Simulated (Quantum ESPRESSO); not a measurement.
# TaS2 (P-3m1) in Quantum ESPRESSO: settings compared, part 2 of 3

Quantum ESPRESSO 7.5.

## Step 3: Hubbard U by linear response, WC+U

pw.in reads:

```
&CONTROL
  calculation = 'scf'
  prefix = 'pwscf'
  outdir = './tmp'
  pseudo_dir = './pseudo'
  tprnfor = .true.
  tstress = .true.
  disk_io = 'low'
  verbosity = 'high'
/
&SYSTEM
  ibrav = 0
  nat = 3
  ntyp = 2
  ecutwfc = 52
  nbnd = 22
  input_dft = 'wc'
  occupations = 'smearing'
  smearing = 'mv'
  degauss = 0.00999582
/
&ELECTRONS
  conv_thr = 6d-10
  electron_maxstep = 120
  mixing_beta = 0.3
/
ATOMIC_SPECIES
Ta   180.9479 73_Ta_13_2.2_2.6_pbe_n_v1.0.upf
S     32.0600 16_S_6_1.8_1.9_pbe_n_v1.0.upf
CELL_PARAMETERS angstrom
   3.3500000000    0.0000000000    0.0000000000
  -1.6750000000    2.9011851027    0.0000000000
   0.0000000000    0.0000000000    5.8600000000
ATOMIC_POSITIONS angstrom
Ta     0.0000000000    0.0000000000    0.0000000000
S      1.6750000002    0.9670617008    4.3950000000
S     -0.0000000002    1.9341234019    1.4650000000
K_POINTS automatic
3 3 1 0 0 0
HUBBARD {ortho-atomic}
U Ta-5d 0.0001
```

scf2.in reads:

```
&CONTROL
  calculation = 'scf'
  prefix = 'pwscf'
  outdir = './tmp'
  pseudo_dir = './pseudo'
  tprnfor = .true.
  tstress = .true.
  disk_io = 'low'
  verbosity = 'high'
/
&SYSTEM
  ibrav = 0
  nat = 3
  ntyp = 2
  ecutwfc = 52
  nbnd = 22
  input_dft = 'wc'
  occupations = 'smearing'
  smearing = 'mv'
  degauss = 0.00999582
  nosym = .true.
/
&ELECTRONS
  conv_thr = 1d-13
  electron_maxstep = 120
  mixing_beta = 0.3
/
ATOMIC_SPECIES
Ta   180.9479 73_Ta_13_2.2_2.6_pbe_n_v1.0.upf
S     32.0600 16_S_6_1.8_1.9_pbe_n_v1.0.upf
CELL_PARAMETERS angstrom
   3.3500000000    0.0000000000    0.0000000000
  -1.6750000000    2.9011851027    0.0000000000
   0.0000000000    0.0000000000    5.8600000000
ATOMIC_POSITIONS angstrom
Ta     0.0000000000    0.0000000000    0.0000000000
S      1.6750000002    0.9670617008    4.3950000000
S     -0.0000000002    1.9341234019    1.4650000000
K_POINTS automatic
3 3 1 0 0 0
HUBBARD {ortho-atomic}
U Ta-5d 0.0001
V Ta-5d S-3p 1 2 1.0d-8
```

hp.in reads:

```
&INPUTHP
  prefix = 'pwscf'
  outdir = './tmp'
  nq1 = 2
  nq2 = 2
  nq3 = 2
  conv_thr_chi = 1d-06
  niter_max = 80
  iverbosity = 1
  alpha_mix(1) = 0.15
/
```

Potentials or basis: SPMS 1.0 PBE.

The run is started by

```bash
OMP_NUM_THREADS=1 pw.x -in pw.in > pw.out
OMP_NUM_THREADS=1 pw.x -in scf2.in > scf2.out
OMP_NUM_THREADS=1 hp.x -in hp.in > hp.out
```

pw.out:

```text
This program is part of the open-source Quantum ESPRESSO suite
     for quantum simulation of materials; please cite
         "P. Giannozzi et al., J. Phys.:Condens. Matter 21 395502 (2009);
         "P. Giannozzi et al., J. Phys.:Condens. Matter 29 465901 (2017);
         "P. Giannozzi et al., J. Chem. Phys. 152 154105 (2020);
     in publications or presentations arising from this work. More details at

     IMPORTANT: XC functional enforced from input :
     Exchange-correlation= WC
                           (   1   4  11   4   0   0   0)
     Any further DFT definition will be discarded
     Please, verify this is what you really want

     Message from routine setup:
     using ibrav=0 with symmetry is DISCOURAGED, use correct ibrav instead

     G-vector sticks info
     --------------------
     sticks:   dense  smooth     PW     G-vecs:    dense   smooth      PW
     Sum         583     583    163                19509    19509    3129

     Using Slab Decomposition

     bravais-lattice index     =            0
     lattice parameter (alat)  =       6.3306  a.u.
     unit-cell volume          =     384.3390 (a.u.)^3
     number of atoms/cell      =            3
     number of atomic types    =            2
     number of electrons       =        25.00
     number of Kohn-Sham states=           22
     kinetic-energy cutoff     =      52.0000  Ry
     charge density cutoff     =     208.0000  Ry
     scf convergence threshold =      6.0E-10
     mixing beta               =       0.3000
[... 753 lines left out ...]
     hartree contribution      =      41.26351683 Ry
     xc contribution           =     -42.08552330 Ry
     ewald contribution        =    -110.70438621 Ry
     Hubbard energy            =       0.00000870 Ry

     convergence has been achieved in  13 iterations

     Forces acting on atoms (cartesian axes, Ry/au):

     atom    1 type  1   force =     0.00000000    0.00000000    0.00000000
     atom    2 type  2   force =    -0.00000000   -0.00000000   -0.04159532
     atom    3 type  2   force =     0.00000000   -0.00000000    0.04159532
     The non-local contrib.  to forces
     atom    1 type  1   force =     0.00000000   -0.00000000    0.00000000
     atom    2 type  2   force =     0.00000000   -0.00000000    0.16985063
     atom    3 type  2   force =     0.00000000    0.00000000   -0.16985063
     The ionic contribution  to forces
     atom    1 type  1   force =     0.00000000    0.00000000   -0.00000000
     atom    2 type  2   force =    -0.00000000    0.00000000  -11.10003241
     atom    3 type  2   force =     0.00000000   -0.00000000   11.10003241
     The local contribution  to forces
     atom    1 type  1   force =    -0.00000000   -0.00000000    0.00000000
     atom    2 type  2   force =    -0.00000000    0.00000000   10.88998053
     atom    3 type  2   force =     0.00000000   -0.00000000  -10.88998053
     The core correction contribution to forces
     atom    1 type  1   force =     0.00000000   -0.00000000    0.00000000
     atom    2 type  2   force =     0.00000000   -0.00000000   -0.00139218
     atom    3 type  2   force =    -0.00000000    0.00000000    0.00139218
     The Hubbard contrib.    to forces
     atom    1 type  1   force =     0.00000000    0.00000000    0.00000000
     atom    2 type  2   force =     0.00000000   -0.00000000    0.00000022
     atom    3 type  2   force =     0.00000000    0.00000000   -0.00000022
     The SCF correction term to forces
     atom    1 type  1   force =    -0.00000000   -0.00000000   -0.00000000
     atom    2 type  2   force =    -0.00000000    0.00000000   -0.00000211
     atom    3 type  2   force =     0.00000000   -0.00000000    0.00000211

     Total force =     0.058825     Total SCF correction =     0.000003

     Computing stress (Cartesian axis) and pressure

          total   stress  (Ry/bohr**3)                   (kbar)     P=       67.04
   0.00048331   0.00000000  -0.00000000           71.10        0.00       -0.00
   0.00000000   0.00048331  -0.00000000            0.00       71.10       -0.00
  -0.00000000  -0.00000000   0.00040057           -0.00       -0.00       58.93

     kinetic stress (kbar)  12673.92     -0.00      0.00
                               -0.00  12673.92      0.00
                                0.00      0.00  12802.50

     local   stress (kbar) -13977.05      0.00     -0.00
                                0.00 -13977.05      0.00
                               -0.00      0.00  22259.53

     nonloc. stress (kbar)   1879.01     -0.00      0.00
                                0.00   1879.01      0.00
                                0.00      0.00   1884.70

     hartree stress (kbar)  10472.97      0.00     -0.00
                                0.00  10472.97     -0.00
                               -0.00     -0.00  -5152.41

     exc-cor stress (kbar)   3409.67     -0.00      0.00
                               -0.00   3409.67     -0.00
                                0.00     -0.00   3408.77

     corecor stress (kbar)  -7182.55      0.00     -0.00
                                0.00  -7182.55      0.00
                               -0.00      0.00  -7182.01

     ewald   stress (kbar)  -7204.88     -0.00      0.00
                               -0.00  -7204.88     -0.00
                                0.00     -0.00 -27962.15

     hubbard stress (kbar)      0.00      0.00      0.00
                                0.00      0.00     -0.00
                                0.00     -0.00      0.00

     DFT-D   stress (kbar)      0.00      0.00      0.00
                                0.00      0.00      0.00
                                0.00      0.00      0.00

     XDM     stress (kbar)      0.00      0.00      0.00
                                0.00      0.00      0.00
                                0.00      0.00      0.00

     dft-nl  stress (kbar)      0.00      0.00      0.00
                                0.00      0.00      0.00
                                0.00      0.00      0.00

     TS-vdW  stress (kbar)      0.00      0.00      0.00
                                0.00      0.00      0.00
                                0.00      0.00      0.00

     MDB     stress (kbar)      0.00      0.00      0.00
                                0.00      0.00      0.00
                                0.00      0.00      0.00

     3D-RISM stress (kbar)      0.00      0.00      0.00
                                0.00      0.00      0.00
                                0.00      0.00      0.00

=------------------------------------------------------------------------------=
   JOB DONE.
=------------------------------------------------------------------------------=
```

hp.out:

```text
This program is part of the open-source Quantum ESPRESSO suite
     for quantum simulation of materials; please cite
         "P. Giannozzi et al., J. Phys.:Condens. Matter 21 395502 (2009);
         "P. Giannozzi et al., J. Phys.:Condens. Matter 29 465901 (2017);
         "P. Giannozzi et al., J. Chem. Phys. 152 154105 (2020);
     in publications or presentations arising from this work. More details at

[... 531 lines left out ...]

     PRINTING TIMING FROM HP ROUTINES:

     PRINTING TIMING FROM LR MODULE:

=------------------------------------------------------------------------------=
   JOB DONE.
=------------------------------------------------------------------------------=
```

These settings aren't checked as converged (typed here: k = 3 × 3 × 1; verbose = yes): the numbers below hold their error.

Results:

| Quantity | Value |
| --- | --- |
| Free energy | -2382.4821 eV |
| Pressure | 6.7 GPa |
| Largest force | 1.069 eV/Å |
| Band gap on the k mesh | none (metal or under the smearing width) |
| Hubbard U from linear response | 2.82, 3.37, 3.37 eV |

Caveat: the k mesh is coarse (spacing up to 1.07 Å⁻¹), so the values aren't converged; the potentials were made for another functional, which shifts forces and pressure; this functional lacks dispersion, which binds the layers, so the pressure and a relaxed spacing across them are unreliable; U without spin polarisation on a metal has little footing.

## Step 4: Energy-loss spectrum, PBEsol

pw.in reads:

```
&CONTROL
  calculation = 'scf'
  prefix = 'pwscf'
  outdir = './tmp'
  pseudo_dir = './pseudo'
  tprnfor = .true.
  tstress = .true.
  disk_io = 'low'
/
&SYSTEM
  ibrav = 0
  nat = 3
  ntyp = 2
  ecutwfc = 58
  nbnd = 19
  input_dft = 'pbesol'
  occupations = 'smearing'
  smearing = 'mv'
  degauss = 0.01999163
/
&ELECTRONS
  conv_thr = 6d-10
  electron_maxstep = 120
  mixing_beta = 0.5
/
ATOMIC_SPECIES
Ta   180.9479 Ta.upf
S     32.0600 S.upf
CELL_PARAMETERS bohr
   6.3305825175    0.0000000000    0.0000000000
  -3.1652912587    5.4824452809    0.0000000000
   0.0000000000    0.0000000000   11.0737950903
ATOMIC_POSITIONS bohr
Ta     0.0000000000    0.0000000000    0.0000000000
S      3.1652912591    1.8274817601    8.3053463177
S     -0.0000000003    3.6549635208    2.7684487726
K_POINTS automatic
6 6 3 0 0 0
```

scf2.in reads:

```
&CONTROL
  calculation = 'scf'
  prefix = 'pwscf'
  outdir = './tmp'
  pseudo_dir = './pseudo'
  tprnfor = .true.
  tstress = .true.
  disk_io = 'low'
/
&SYSTEM
  ibrav = 0
  nat = 3
  ntyp = 2
  ecutwfc = 58
  nbnd = 19
  input_dft = 'pbesol'
  occupations = 'smearing'
  smearing = 'mv'
  degauss = 0.01999163
/
&ELECTRONS
  conv_thr = 1d-11
  electron_maxstep = 120
  mixing_beta = 0.5
  startingpot = 'file'
  startingwfc = 'file'
/
ATOMIC_SPECIES
Ta   180.9479 Ta.upf
S     32.0600 S.upf
CELL_PARAMETERS bohr
   6.3305825175    0.0000000000    0.0000000000
  -3.1652912587    5.4824452809    0.0000000000
   0.0000000000    0.0000000000   11.0737950903
ATOMIC_POSITIONS bohr
Ta     0.0000000000    0.0000000000    0.0000000000
S      3.1652912591    1.8274817601    8.3053463177
S     -0.0000000003    3.6549635208    2.7684487726
K_POINTS automatic
6 6 3 0 0 0
```

eels.in reads:

```
&LR_INPUT
  prefix = 'pwscf'
  outdir = './tmp'
  restart_step = 5000
  restart = .false.
/
&LR_CONTROL
  calculator = 'lanczos'
  approximation = 'RPA_with_CLFE'
  q1 = 0.24626024
  q2 = 0.24626024
  q3 = 0.24626024
  itermax = 200
/
```

spectrum.in reads:

```
&LR_INPUT
  prefix = 'pwscf'
  outdir = './tmp'
  eels = .true.
  itermax0 = 200
  itermax = 20000
  extrapolation = 'osc'
  epsil = 0.02
  units = 1
  start = 0
  end = 40
  increment = 0.2
/
```

Potentials or basis: PseudoDojo 0.4.1 SR PBE standard.

The run is started by

```bash
OMP_NUM_THREADS=1 pw.x -in pw.in > pw.out
OMP_NUM_THREADS=1 pw.x -in scf2.in > scf2.out
OMP_NUM_THREADS=1 turbo_eels.x -in eels.in > eels.out
OMP_NUM_THREADS=1 turbo_spectrum.x -in spectrum.in > spectrum.out
```

pw.out:

```text
This program is part of the open-source Quantum ESPRESSO suite
     for quantum simulation of materials; please cite
         "P. Giannozzi et al., J. Phys.:Condens. Matter 21 395502 (2009);
         "P. Giannozzi et al., J. Phys.:Condens. Matter 29 465901 (2017);
         "P. Giannozzi et al., J. Chem. Phys. 152 154105 (2020);
     in publications or presentations arising from this work. More details at

     IMPORTANT: XC functional enforced from input :
     Exchange-correlation= PBESOL
                           (   1   4  10   8   0   0   0)
     Any further DFT definition will be discarded
     Please, verify this is what you really want

     Message from routine setup:
     using ibrav=0 with symmetry is DISCOURAGED, use correct ibrav instead

     G-vector sticks info
     --------------------
     sticks:   dense  smooth     PW     G-vecs:    dense   smooth      PW
     Sum         649     649    199                22937    22937    3731

     Using Slab Decomposition

     bravais-lattice index     =            0
     lattice parameter (alat)  =       6.3306  a.u.
     unit-cell volume          =     384.3390 (a.u.)^3
     number of atoms/cell      =            3
     number of atomic types    =            2
     number of electrons       =        25.00
     number of Kohn-Sham states=           19
     kinetic-energy cutoff     =      58.0000  Ry
     charge density cutoff     =     232.0000  Ry
     scf convergence threshold =      6.0E-10
     mixing beta               =       0.5000
     number of iterations used =            8  plain     mixing
     Exchange-correlation= PBESOL
[... 193 lines left out ...]
          k = 0.0000-0.5774 0.1906 (  2876 PWs)   bands (ev):

   -57.9397 -24.7770 -24.5385 -24.4420  -2.9533  -2.0754   3.4770   5.3377
     6.2175   6.3710   7.9659   8.5321   9.4946  13.0329  13.5728  14.8172
    15.2540  16.0091  16.9868

          k = 0.1667 0.2887 0.0000 (  2868 PWs)   bands (ev):
[... 31 lines left out ...]
   -57.9380 -24.6825 -24.6825 -24.4345  -2.3816  -2.3816   4.9731   4.9788
     4.9788   6.9382   6.9573   6.9573  11.7892  12.1698  12.1698  15.4303
    15.4303  17.2421  19.1228

          k = 0.0000 0.1925-0.1906 (  2874 PWs)   bands (ev):

   -57.9498 -24.5463 -24.4886 -24.4849  -3.9720  -2.8215   4.7730   5.5296
     6.5443   7.6037   8.2330   8.6445  10.5578  11.7209  12.2291  14.1092
    15.0340  17.5015  18.0264

          k = 0.0000 0.3849-0.1906 (  2859 PWs)   bands (ev):

   -57.9431 -24.7013 -24.5207 -24.4576  -3.0354  -2.7051   4.5661   5.2550
     6.3296   6.5616   7.6327   8.3222   9.8997  12.6181  12.6363  15.2032
    15.7034  16.6123  17.3250

          k =-0.1667 0.4811-0.1906 (  2866 PWs)   bands (ev):

   -57.9397 -24.7373 -24.5797 -24.4421  -2.7230  -2.3694   4.1572   5.1714
     6.2451   6.5646   7.0156   7.6459  10.8461  12.1270  13.3032  14.4869
    16.4484  16.7639  17.5470

     the Fermi energy is    10.6252 ev

!    total energy              =    -174.22208648 Ry
     estimated scf accuracy    <          4.8E-10 Ry
     smearing contrib. (-TS)   =      -0.00203473 Ry
     internal energy E=F+TS    =    -174.22005175 Ry

     The total energy is F=E-TS. E is the sum of the following terms:
     one-electron contribution =     -61.79845327 Ry
     hartree contribution      =      40.31835592 Ry
     xc contribution           =     -42.03556819 Ry
     ewald contribution        =    -110.70438622 Ry

     convergence has been achieved in   9 iterations

     Forces acting on atoms (cartesian axes, Ry/au):

     atom    1 type  1   force =     0.00000000    0.00000000    0.00000000
     atom    2 type  2   force =     0.00000000    0.00000000   -0.03737795
     atom    3 type  2   force =     0.00000000    0.00000000    0.03737795

     Total force =     0.052860     Total SCF correction =     0.000026

     Computing stress (Cartesian axis) and pressure

          total   stress  (Ry/bohr**3)                   (kbar)     P=       48.67
   0.00024087  -0.00000000   0.00000000           35.43       -0.00        0.00
  -0.00000000   0.00024087   0.00000000           -0.00       35.43        0.00
   0.00000000   0.00000000   0.00051085            0.00        0.00       75.15

=------------------------------------------------------------------------------=
   JOB DONE.
=------------------------------------------------------------------------------=
```

scf2.out:

```text
This program is part of the open-source Quantum ESPRESSO suite
     for quantum simulation of materials; please cite
         "P. Giannozzi et al., J. Phys.:Condens. Matter 21 395502 (2009);
         "P. Giannozzi et al., J. Phys.:Condens. Matter 29 465901 (2017);
         "P. Giannozzi et al., J. Chem. Phys. 152 154105 (2020);
[... 275 lines left out ...]
  -0.00000000   0.00024095  -0.00000000           -0.00       35.45       -0.00
   0.00000000   0.00000000   0.00051086            0.00        0.00       75.15

=------------------------------------------------------------------------------=
   JOB DONE.
=------------------------------------------------------------------------------=
```

Results:

* Free energy: -2370.4122 eV
* Pressure: 4.9 GPa
* Largest force: 0.961 eV/Å
* Band gap on the k mesh: none (metal or under the smearing width)
* Peak of the energy-loss function: 24.8 eV

Forces on the atoms (eV/Å):
```
Ta   0.000  0.000  0.000
S    0.000  0.000 -0.961
S    0.000  0.000  0.961
```

Stress tensor (GPa, compression positive):
```
3.54 0.00 0.00
0.00 3.54 0.00
0.00 0.00 7.52
```

Levels at points of the mesh, in eV from the Fermi level:
```tsv
k point	band 10	band 11	band 12	band 13	band 14	band 15	band 16	band 17
(0.00, 0.00, 0.00)	-1.39	-0.82	-0.82	-0.03	-0.03	0.20	4.05	4.05
(0.00, -0.50, 0.00)	-4.15	-3.53	-2.31	-0.87	2.41	2.95	4.37	5.18
```

Energy-loss function at q = [0.46188, 0.46188, 0.46188] (Å⁻¹, cartesian):
| energy (eV) | loss |
| --- | --- |
| 0.0 | 0.000 |
| 1.8 | 0.003 |
| 3.4 | 0.015 |
| 5.2 | 0.045 |
| 7.0 | 0.078 |
| 8.6 | 0.118 |
| 10.4 | 0.184 |
| 12.2 | 0.287 |
| 13.8 | 0.422 |
| 15.6 | 0.623 |
| 17.4 | 0.836 |
| 19.0 | 1.002 |
| 20.8 | 1.192 |
| 22.4 | 1.435 |
| 24.2 | 1.757 |
| 26.0 | 1.607 |
| 27.6 | 1.048 |
| 29.4 | 0.596 |
| 31.2 | 0.381 |
| 32.8 | 0.290 |
| 34.6 | 0.242 |
| 36.4 | 0.226 |
| 38.0 | 0.231 |
| 39.8 | 0.255 |

Caveat: the k mesh is coarse (spacing up to 0.36 Å⁻¹), so the values aren't converged; the potentials were made for another functional, which shifts forces and pressure; the Lanczos chain is short for so many electrons, so humps in the spectrum may be artefacts; this functional lacks dispersion, which binds the layers, so the pressure and a relaxed spacing across them are unreliable.

(Continued in part 3 of 3.)
